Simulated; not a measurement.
# ZrC: the effect of functional

ZrC:

```xyz
2
Lattice="0.0000 2.3807 2.3807 2.3807 0.0000 2.3807 2.3807 2.3807 0.0000" Properties=species:S:1:pos:R:3 pbc="T T T"
Zr    2.3807    2.3807    2.3807
C     0.0000    0.0000    0.0000
```

The cell isn't the ideal one: volume scaled by 1.02.

Alike in all runs:

| Property | Result |
| --- | --- |
| Program | unnamed code |
| Task | single point |
| Potentials or basis | all-electron LAPW, scalar-relativistic |
| Basis error allowed | 0.001 eV/atom |
| k mesh | 10 × 10 × 10 |
| Occupations | fermi-dirac, width 0.05 eV |
| Spin | no spin polarisation |

**Question.** One run gave: pressure -6.7 GPa. Which functional did it use?
A. r2SCAN
B. LDA
C. PBEsol

**Answer.** A.

| functional | cutoff | pressure (GPa) |
| --- | --- | --- |
| LDA | 250 eV (chosen from the basis error) | -16.1 |
| PBEsol | 251 eV (chosen from the basis error) | -12.3 |
| r2SCAN | 251 eV (chosen from the basis error) | -6.7 |

Wall times with 2 atoms in the input: LDA single point, 12 s; r2SCAN single point, 13 s; PBEsol single point, 14 s. They ran on one thread of AMD EPYC 7R43 (Zen 3). Each time covers all that its run computed. The hosts were shared, so the times are rough. The program was a development build.
